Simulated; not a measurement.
A 4-atom cell of MgZnO2 (P3m1) from a materials database was relaxed with 5 functionals in a plane-wave code, cell and atoms free, the symmetry of the start kept (meshes: PBE 12×12×4, r2SCAN 12×12×4, PBEsol 12×12×4, LDA 12×12×4, HSE06 6×6×4). The values are computed, spin-unpolarised, and not measurements.

The LDA result:
```
Mg Zn O
1.0
     3.22446    0.00000    0.00000
    -1.61223    2.79247    0.00000
     0.00000    0.00000    5.05790
Mg Zn O
1 1 2
Direct
  0.33333 0.66667 0.49624
  0.66667 0.33333 0.00247
  0.33333 0.66667 0.88500
  0.66667 0.33333 0.38830
```

The symmetry is P3m1 (No. 156, trigonal); conventional cell a = 3.224 Å, c = 5.058 Å, 11.39 Å³ an atom. Mg is surrounded by 4 O at 1.94–1.97 Å; Zn is surrounded by 4 O at 1.95 Å; O is surrounded by 3 Zn at 1.95 Å and 1 Mg at 1.97 Å; O is surrounded by 3 Mg at 1.94 Å and 1 Zn at 1.95 Å.

Question: What lattice does PBEsol give?

Answer: a = 3.265 Å, c = 5.125 Å; the volume differs by +3.9 % from LDA's. Around Mg lie 4 O at 1.96–1.99 Å; around Zn lie 4 O at 1.98 Å; around O lie 3 Zn at 1.98 Å and 1 Mg at 1.99 Å (further sites aren't listed).

Question: What lattice does PBE give?

Answer: a = 3.299 Å, c = 5.204 Å; the volume differs by +7.7 % from LDA's. Mg has 4 O at 1.99–2.01 Å; Zn has 4 O at 2.00–2.01 Å; O has 1 Mg at 2.01 Å and 3 Zn at 2.01 Å (further sites aren't listed).

Question: Held at the r2SCAN cell, what mean stress do LDA and PBE find, and does its sign point to their own minimum?

Answer: Yes. LDA -4.91 GPa, and its relaxed volume is -3.6 % from r2SCAN's; PBE +4.93 GPa, and its relaxed volume is +3.8 % from r2SCAN's. Compression counts positive, so a positive stress asks for a larger cell.

Wall time of the runs with 4 atoms in the input: LDA single point, 6.1 s; PBE band structure, 7.2 s; PBE relaxation, 13 s; LDA relaxation, 21 s; PBEsol relaxation, 21 s; r2SCAN relaxation, 32 s; HSE06 relaxation, 82 s. They ran on 2 threads of Arm Neoverse V2. Launch command: `dft run input.yaml --threads 2 --pin off --max-ram 2211MiB --backend cpu --events-out ev --progress --plain --runs-dir out`. Each time covers all that its run computed. The hosts were shared, so the times are rough. The program was a development build.
